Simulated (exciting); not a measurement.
Input of an exciting sodium run:

The input input.xml:

```xml
<input>
  <title>PdAu3</title>
  <structure speciespath="./" tshift="false">
    <crystal scale="1">
      <basevect>7.693231125832 0.000000000000 0.000000000000</basevect>
      <basevect>0.000000000000 7.693231125832 0.000000000000</basevect>
      <basevect>0.000000000000 0.000000000000 7.693231125832</basevect>
    </crystal>
    <species speciesfile="Au.xml" rmt="2.3">
      <atom coord="0.500000000000 0.500000000000 0.000000000000"/>
      <atom coord="0.500000000000 0.000000000000 0.500000000000"/>
      <atom coord="0.000000000000 0.500000000000 0.500000000000"/>
    </species>
    <species speciesfile="Pd.xml" rmt="2.3">
      <atom coord="0.000000000000 0.000000000000 0.000000000000"/>
    </species>
  </structure>
  <groundstate do="fromscratch" ngridk="7 7 7" rgkmax="9" gmaxvr="14" lmaxapw="10" lmaxmat="10" lmaxvr="8" xctype="GGA_PBE_SOL" stype="Fermi Dirac" swidth="0.00183747" nempty="30" ValenceRelativity="iora*" epsengy="1e-05" epspot="1e-05" maxscl="60" tforce="true" outputlevel="normal"/>
</input>
```

Potentials or basis: all-electron LAPW+lo, shipped species files, valence relativity iora*.

Command:

```bash
$ OMP_NUM_THREADS=1 exciting_smp
```

(1) Predict the band gap on the k mesh.

Results:

(1) none (metal or under the smearing width).

Cost: the PBEsol single point behind this (4 atoms in its input) took 7.1 min (wall time) on one thread of Arm Neoverse V1. The host was shared with other jobs.
